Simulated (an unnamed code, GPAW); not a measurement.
NaMgF₃: GLLB-SC, run from Python

These are simulated results from GPAW 26.7.0, not measurements. The cell began as a database structure and was relaxed with r2SCAN in plane waves (unnamed code). It may be hypothetical. All runs are without spin polarisation.

Space group Pm-3m (No. 221), cubic; conventional cell a = 3.887 Å, 11.74 Å³ an atom. Na is surrounded by 12 F at 2.75 Å; Mg is surrounded by 6 F at 1.94 Å; F is surrounded by 2 Mg at 1.94 Å and 4 Na at 2.75 Å.

GLLB-SC is a model potential. Its fundamental gap is the Kohn-Sham gap plus a derivative discontinuity, which the script evaluates at the band edges among the listed k points. Its total energy isn't variational and serves nothing here.

The script, run.py:

```python
import json
from ase import Atoms
from gpaw import GPAW, PW, FermiDirac

atoms = Atoms(['Na', 'Mg', 'F', 'F', 'F'],
              cell=[[3.88688304, 0.0, 0.0], [0.0, 3.88688304, 0.0], [0.0, 0.0, 3.88688304]],
              scaled_positions=[[0.0, 0.0, 0.0], [0.5, 0.5, 0.5], [0.5, 0.5, 0.0], [0.5, 0.0, 0.5], [0.0, 0.5, 0.5]],
              pbc=True)
calc = GPAW(mode=PW(400), xc='GLLBSC', kpts={'size': (4, 4, 4), 'gamma': True},
            occupations=FermiDirac(0.02), maxiter=100, legacy_gpaw=True, txt='gpaw.txt')
atoms.calc = calc
res = {'energy': atoms.get_potential_energy(force_consistent=True)}
res['electrons'] = calc.get_number_of_electrons()
res['k'] = calc.get_ibz_k_points().tolist()
res['levels'] = [calc.get_eigenvalues(kpt=i).tolist() for i in range(len(res['k']))]
points = [[0.0, 0.0, 0.0], [0.0, 0.5, 0.0], [0.5, 0.5, 0.0], [0.5, 0.5, 0.5]]
bands = calc.fixed_density(kpts=points, symmetry='off', nbands=round(res['electrons']) // 2 + 6, convergence={'bands': -2}, txt='bands.txt')
res['points'] = [bands.get_eigenvalues(kpt=i).tolist() for i in range(len(points))]
homo, lumo = bands.get_homo_lumo()
potential = calc.hamiltonian.xc.response.calculate_discontinuity_potential(homo, lumo)
res['discontinuity'] = bands.hamiltonian.xc.response.calculate_discontinuity(potential)
json.dump(res, open('results.json', 'w'))
print('free energy (eV):', round(res['energy'], 5))
```

Command: `python run.py`.

The log gpaw.txt, trimmed of paths, versions and times, then the last line on the terminal. An iter line gives the energy in eV and the logarithms of the changes of orbitals (plane waves alone) and density (c: converged):

```
___ ___ ___ _ _ _
 |   |   |_  | | | |

 | | | | | . | | | |

 |__ |  _|___|_____|  26.7.0
 |___|_|

Input parameters:
  kpts: {gamma: True,
         size: (4, 4, 4)}
  maxiter: 100
  mode: {ecut: 400.0,
         name: pw}
  occupations: {fixmagmom: False,
                name: fermi-dirac,
                width: 0.02}
  xc: GLLBSC

System changes: positions, numbers, cell, pbc, initial_charges, initial_magmoms

Initialize ...

species:
  Na:
    name:    Sodium
    Z:       11.0
    valence: 7
    core:    4
    charge:  0.0  # [|e|]
    compensation charges:
      type: gauss
      rc: 0.37  # [Å]
      lmax: 2
    cutoffs:
      filter: 2.17  # [Å]
      core: 2.51  # [Å]
    projectors
    | kind |    occ | energy [eV] | rcut [Å] |

    |------|--------|-------------|----------|

    |   3s |  1.000 |      -3.912 |    1.201 |

    |   2p |  6.000 |     -30.109 |    1.217 |

    |   3p |  0.000 |      -2.230 |    1.217 |

    |    s |        |      23.299 |    1.201 |

    |    d |        |       0.000 |    1.238 |

    Using partial waves for Na as LCAO basis

  Mg:
    name:    Magnesium
    Z:       12.0
    valence: 10
    core:    2
    charge:  0.0  # [|e|]
    compensation charges:
      type: gauss
      rc: 0.33  # [Å]
      lmax: 2
    cutoffs:
      filter: 1.86  # [Å]
      core: 0.54  # [Å]
    projectors
    | kind |    occ | energy [eV] | rcut [Å] |

    |------|--------|-------------|----------|

    |   2s |  2.000 |     -81.998 |    1.090 |

    |   3s |  2.000 |      -6.877 |    1.090 |

    |   2p |  6.000 |     -48.239 |    1.085 |

    |   3p |  0.000 |      -3.605 |    1.085 |

    |    d |        |       0.000 |    1.037 |

    Using partial waves for Mg as LCAO basis

  F:
    name:    Fluorine
    Z:       9.0
    valence: 7
    core:    2
    charge:  0.0  # [|e|]
    compensation charges:
      type: gauss
      rc: 0.20  # [Å]
      lmax: 2
    cutoffs:
      filter: 1.14  # [Å]
      core: 0.74  # [Å]
    projectors
    | kind |    occ | energy [eV] | rcut [Å] |

    |------|--------|-------------|----------|

    |   2s |  2.000 |     -36.122 |    0.635 |

    |   2p |  5.000 |     -16.598 |    0.635 |

    |    s |        |      -8.911 |    0.635 |

    |    p |        |      10.613 |    0.635 |

    |    d |        |       0.000 |    0.635 |

    Using partial waves for F as LCAO basis

Reference energy: -17961.181075  # eV

Spin-paired calculation

Convergence criteria:
 Maximum [total energy] change in last 3 cyles: 0.0005 eV / valence electron
 Maximum integral of absolute [dens]ity change: 0.0001 electrons / valence electron
 Maximum integral of absolute [eigenst]ate change: 4e-08 eV^2 / valence electron
 Maximum number of scf [iter]ations: 100
 (Square brackets indicate name in SCF output, whereas a 'c' in
 the SCF output indicates the quantity has converged.)

Symmetries present (total): 48

  ( 1  0  0)  ( 1  0  0)  ( 1  0  0)  ( 1  0  0)  ( 1  0  0)  ( 1  0  0)
  ( 0  1  0)  ( 0  1  0)  ( 0  0  1)  ( 0  0  1)  ( 0  0 -1)  ( 0  0 -1)
  ( 0  0  1)  ( 0  0 -1)  ( 0  1  0)  ( 0 -1  0)  ( 0  1  0)  ( 0 -1  0)

  ( 1  0  0)  ( 1  0  0)  ( 0  1  0)  ( 0  1  0)  ( 0  1  0)  ( 0  1  0)
[... 21 lines left out ...]
  ( 1  0  0)  (-1  0  0)  ( 0  0  1)  ( 0  0 -1)  ( 0  0  1)  ( 0  0 -1)

  (-1  0  0)  (-1  0  0)  (-1  0  0)  (-1  0  0)  (-1  0  0)  (-1  0  0)
  ( 0  0  1)  ( 0  0  1)  ( 0  0 -1)  ( 0  0 -1)  ( 0 -1  0)  ( 0 -1  0)
  ( 0  1  0)  ( 0 -1  0)  ( 0  1  0)  ( 0 -1  0)  ( 0  0  1)  ( 0  0 -1)

64 k-points: 4 x 4 x 4 Monkhorst-Pack grid + [1/8,1/8,1/8]
10 k-points in the irreducible part of the Brillouin zone
       k-points in crystal coordinates                weights
   0:     0.00000000    0.00000000    0.00000000          1/64
   1:     0.25000000    0.00000000    0.00000000          6/64
   2:     0.25000000    0.25000000    0.00000000         12/64
   3:     0.25000000    0.25000000    0.25000000          8/64
   4:     0.50000000    0.00000000    0.00000000          3/64
   5:     0.50000000    0.25000000    0.00000000         12/64
   6:     0.50000000    0.25000000    0.25000000         12/64
   7:     0.50000000    0.50000000    0.00000000          3/64
   8:     0.50000000    0.50000000    0.25000000          6/64
   9:     0.50000000    0.50000000    0.50000000          1/64

Wave functions: Plane wave expansion
  Cutoff energy: 400.000 eV
  Number of coefficients (min, max): 1044, 1077
  Pulay-stress correction: 0.000000 eV/Ang^3 (de/decut=0.000000)
  Using FFTW library
  ScaLapack parameters: grid=1x1, blocksize=None
  Wavefunction extrapolation:
    Improved wavefunction reuse through dual PAW basis

Occupation numbers: Fermi-Dirac:
  width: 0.0200  # eV

Eigensolver
   Davidson(niter=2)

Densities:
  Coarse grid: 18*18*18 grid
  Fine grid: 36*36*36 grid
  Total Charge: 0.000000

Density mixing:
  Method: separate
  Backend: msr1
  Linear mixing parameter: 0.05
  old densities: 10
  Width of damping distribution: 1.1
  Damping of long wavelength oscillations: 20

Hamiltonian:
  XC and Coulomb potentials evaluated on a 36*36*36 grid
  Using the GLLBSC Exchange-Correlation functional
  External potential:
    NoExternalPotential

XC parameters: GLLBSC functional being used consists of
  -----------------------------------------------------------------------
  | Weight | Module     | Description                                   |

  -----------------------------------------------------------------------
  |  1.000 | SCREENING  | GGA_X_PBE_SOL with 2 nearest neighbor stencil |

  |  1.000 | RESPONSE   | eps=0.0500 eV                                 |

  |  1.000 | XC         | GGA_C_PBE_SOL with 2 nearest neighbor stencil |

  -----------------------------------------------------------------------

Total number of cores used: 1

Number of atoms: 5
Number of atomic orbitals: 27
Number of bands in calculation: 27
Number of valence electrons: 38
Bands to converge: occupied

... initialized

Initializing position-dependent things.

Density initialized from atomic densities
Creating initial wave functions:
  27 bands from LCAO basis set

   .---------.
  /|         |

 * |         |

 | |         |

 |F|   Mg    |

 | .--F------.
 |/    F    /
 Na--------*
Positions:
   0 Na     0.000000    0.000000    0.000000    ( 0.0000,  0.0000,  0.0000)
   1 Mg     1.943442    1.943442    1.943442    ( 0.0000,  0.0000,  0.0000)
   2 F      1.943442    1.943442    0.000000    ( 0.0000,  0.0000,  0.0000)
   3 F      1.943442    0.000000    1.943442    ( 0.0000,  0.0000,  0.0000)
   4 F      0.000000    1.943442    1.943442    ( 0.0000,  0.0000,  0.0000)

Unit cell:
           periodic     x           y           z      points  spacing
  1. axis:    yes    3.886883    0.000000    0.000000    18     0.2159
  2. axis:    yes    0.000000    3.886883    0.000000    18     0.2159
  3. axis:    yes    0.000000    0.000000    3.886883    18     0.2159

  Lengths:   3.886883   3.886883   3.886883
  Angles:   90.000000  90.000000  90.000000

Effective grid spacing dv^(1/3) = 0.2159

iter:   1   -27.805668
iter:   2   -28.358829   -1.45  -1.22
iter:   3   -22.648540   -0.77  -1.19
iter:   4   -19.570488   -1.25  -1.51
iter:   5   -20.082804   -1.70  -1.38
iter:   6   -19.446470   -3.01  -1.79
iter:   7   -20.923074   -2.07  -1.69
iter:   8   -20.827434   -3.03  -2.82
iter:   9   -20.687905   -3.96  -2.97
iter:  10   -20.745512   -4.75  -2.94
iter:  11   -20.757587   -5.33  -3.63
iter:  12   -20.755483c  -7.10  -4.30c
iter:  13   -20.752971c  -7.20  -4.47c
iter:  14   -20.753463c  -9.01c -5.13c

Converged after 14 iterations.

Energy contributions relative to reference atoms: (reference = -17961.181075)

Kinetic:        +25.453473
Potential:      -16.829920
External:        +0.000000
XC:             -29.809387
Entropy (-ST):   -0.000000
Local:           +0.432370
SIC:             +0.000000
--------------------------
Free energy:    -20.753463
Extrapolated:   -20.753463

GLLBSC response reference energy: -4.71354 eV (from HOMO)

Showing only first 2 kpts
 Kpt  Band  Eigenvalues  Occupancy
  0    17     -5.05533    2.00000
  0    18     -5.05533    2.00000
  0    19      4.05030    0.00000
  0    20     12.29446    0.00000

  1    17     -5.11423    2.00000
  1    18     -5.11423    2.00000
  1    19      4.95483    0.00000
  1    20      9.68521    0.00000

Fermi level: -2.72098

Gap: 8.764 eV
Transition (v -> c):
  (s=0, k=7, n=18, [0.50, 0.50, 0.00]) -> (s=0, k=0, n=19, [0.00, 0.00, 0.00])
Direct/indirect transitions are different
Direct gap: 9.106 eV
Transition at: (s=0, k=0, n=18, [0.00, 0.00, 0.00])

free energy (eV): -20.75346
```

The gap in the log is over the mesh alone; results.json adds the listed points. GLLB-SC gives a gap of 12.13 eV (8.764 eV Kohn-Sham over the listed points plus 3.365 eV discontinuity). On the same cell, plane-wave PBE (unnamed code, 6×6×6 k points and the special points) gives a gap of 6.17 eV and r2SCAN a gap of 7.07 eV; on shared hosts these took about 2 and 5 core-seconds on the 5-atom cell. Semilocal gaps usually lie below measured ones.
